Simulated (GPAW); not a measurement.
Crystal: TiB2.

```
CELL_PARAMETERS angstrom
3.02920 0.00000 0.00000
-1.51460 2.62336 0.00000
0.00000 0.00000 3.22840
ATOMIC_POSITIONS crystal
Ti 0.00000 0.00000 0.00000
B 0.66667 0.33333 0.50000
B 0.33333 0.66667 0.50000
```

| Property | Result |
| --- | --- |
| Program | GPAW 26.7.0 |
| Task | relaxation of cell and atoms |
| Functional | PBEsol |
| Potentials or basis | PAW data sets generated in the run's folder for this functional |
| Cutoff | 800 eV |
| Basis | pw |
| k mesh | 7 × 7 × 6 |
| Occupations | fermi-dirac, width 0.05 eV |
| Spin | no spin polarisation |

At the start: pressure -4.6 GPa; volume 8.55 Å³/atom.

Problem. How do energy, volume and symmetry change on relaxing?

Solution. Over 5 steps the energy falls by 2.6 meV/atom and the volume is 8.39 Å³/atom (-1.9 %); space group P6/mmm (No. 191, to 0.05 Å).

Step by step:
```
step  energy change (eV)  largest force (eV/Å)  pressure (GPa)  volume (Å³)
   1              0.0000                0.0000           -4.65        25.66
   2             -0.0024                0.0000           -3.79        25.56
   3             -0.0070                0.0000            0.44        25.14
   4             -0.0071                0.0000            0.36        25.14
   5             -0.0077                0.0000            0.00        25.16
```

Final structure:
```xyz
3
Lattice="3.0202 0.0000 0.0000 -1.5101 2.6155 0.0000 0.0000 0.0000 3.1854" Properties=species:S:1:pos:R:3 pbc="T T T"
Ti    0.0000    0.0000    0.0000
B     1.5101    0.8718    1.5927
B     0.0000    1.7437    1.5927
```

Caveat: the real-space grid changes only in steps as the cell moves.

Time and hardware: the PBEsol cell relaxation behind this (3 atoms in its input) took 35 s of wall time on one thread of Intel Xeon 6975P-C (Granite Rapids). The host was shared with other jobs.
